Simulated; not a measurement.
Crystal: PbS.

```xyz
2
Lattice="4.0897 0.0000 0.0000 -2.0448 3.5418 0.0000 0.0000 0.0000 3.7882" Properties=species:S:1:pos:R:3 pbc="T T T"
Pb    0.0000    0.0000    0.0000
S     2.0448    1.1806    1.8941
```

Measurements of this composition are mostly on another form, of space group No. 225.

| Item | Value |
| --- | --- |
| Program | unnamed code |
| Task | relaxation of cell and atoms |
| Functional | r2SCAN |
| Dispersion | D3(BJ) |
| Potentials or basis | all-electron LAPW, scalar-relativistic |
| Basis error allowed | 0.001 eV/atom |
| k mesh | 8 × 8 × 7 |
| Occupations | fermi-dirac, width 0.05 eV |
| Spin | no spin polarisation |

At the start: volume 27.44 Å³/atom.

Task: Where does the relaxation end?

Result: Over 5 steps the energy falls by 6.2 meV/atom and the volume is 26.41 Å³/atom (-3.7 %); space group P-6m2 (No. 187, to 0.05 Å).

Step by step:
| step | energy change (eV) | largest force (eV/Å) | volume (Å³) |
| --- | --- | --- | --- |
| 1 | 0.0000 | 0.0000 | 54.87 |
| 2 | -0.0102 | 0.0000 | 52.00 |
| 3 | -0.0124 | 0.0000 | 52.82 |
| 4 | -0.0124 | 0.0000 | 52.82 |
| 5 | -0.0124 | 0.0000 | 52.82 |

Final structure:
```
Pb S
1.0
     4.02330    0.00000    0.00000
    -2.01165    3.48428    0.00000
     0.00000    0.00000    3.76781
Pb S
1 1
Direct
  0.00000 0.00000 0.00000
  0.66667 0.33333 0.50000
```

Caveat: the dispersion damping was fitted for another functional or another form of the correction.

Cost: the r2SCAN+D3(BJ) cell relaxation behind this (2 atoms in its input) needed 52 s on one thread of Arm Neoverse V2, with a peak memory of 0.37 GiB. Launch command: `dft run input.yaml --threads 1 --pin off --max-ram 3072MiB --backend cpu --events-out ev --progress --plain --runs-dir out`. The host was shared, so the time is rough. The program was a development build.
